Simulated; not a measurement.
Ba₃CaTa₂O₉: Quadrupolar parameters

The cell is a Materials Project structure (computed, not necessarily an observed phase), taken as it stands.

Space group P-3m1 (No. 164); a = 5.9733, c = 7.3680 Å, γ = 120.00°.

| site | Wyckoff | site symmetry | x | y | z |
| --- | --- | --- | --- | --- | --- |
| Ba1 | 2d | 3m. | 0.6667 | 0.3333 | 0.3323 |
| Ba3 | 1a | -3m. | 0.0000 | 0.0000 | 0.0000 |
| Ca | 1b | -3m. | 0.0000 | 0.0000 | 0.5000 |
| Ta | 2d | 3m. | 0.6667 | 0.3333 | 0.8317 |
| O7 | 6i | .m. | 0.1772 | 0.8228 | 0.3132 |
| O9 | 3e | .2/m. | 0.5000 | 0.5000 | 0.0000 |

One atom of each set is listed.

All values are calculated (DFT, PBE, plane waves and PAW, scalar-relativistic, 420 eV cutoff, Γ-centred 5×5×4 k-points, Fermi–Dirac smearing 0.02 eV), not measured.

V_zz is the principal component of the electric field gradient with the largest magnitude, η = (V_xx − V_yy)/V_zz and C_Q = eQV_zz/h.

135Ba: I = 3/2, Q = 153.0 mb; ⁴³Ca: I = 7/2, Q = -40.80 mb; ¹⁸¹Ta: I = 7/2, Q = 3170 mb; 17O: I = 5/2, Q = -25.58 mb. Quadrupole moments are those of Pyykkö's year-2017 table.

| site | atoms | first shell | V_xx, V_yy, V_zz (10²¹ V/m²) | η | C_Q (MHz) |
| --- | --- | --- | --- | --- | --- |
| Ba1 | 2 | 12 O at 2.99–3.07 Å | -0.27, -0.27, 0.54 | 0.00 | 1.98 |
| Ba3 | 1 | 12 O at 2.95–2.99 Å | -0.12, -0.12, 0.24 | 0.00 | 0.883 |
| Ca | 1 | 6 O at 2.29 Å | 0.57, 0.57, -1.13 | 0.00 | 1.12 |
| Ta | 2 | 6 O at 1.94–2.12 Å | -2.43, -2.43, 4.85 | 0.00 | 372 |
| O7 | 6 | 1 Ta at 1.94 Å, 1 Ca at 2.29 Å, angle 177°; also 4 Ba at 2.95–3.07 Å | 0.53, 0.61, -1.13 | 0.07 | 0.700 |
| O9 | 3 | 2 Ta at 2.12 Å, angle 180°; also 4 Ba at 2.99 Å | -1.00, -1.24, 2.24 | 0.11 | -1.38 |

An axis of threefold or higher order runs through Ba1, Ba3, Ca and Ta, so V_zz lies along it and η is zero. At O7 V_zz points along the shorter of its two bonds, to Ta (within 12°).

Without spin–orbit coupling the gradients at and beside Ta can be off by some per cent, at some sites by more. With these PAW files V_zz is typically within 2 to 3 % of all-electron values, but misses above 10 % occur on Ta.

Run time: the run behind this (15 atoms in its input) took 35 s on one thread of Arm Neoverse V1. Launch command: `dft run input.yaml --threads 1 --pin off --max-ram 2560MiB --backend cpu --events-out ev --progress --plain --runs-dir out`. The host was shared with other jobs. The program was a development build.
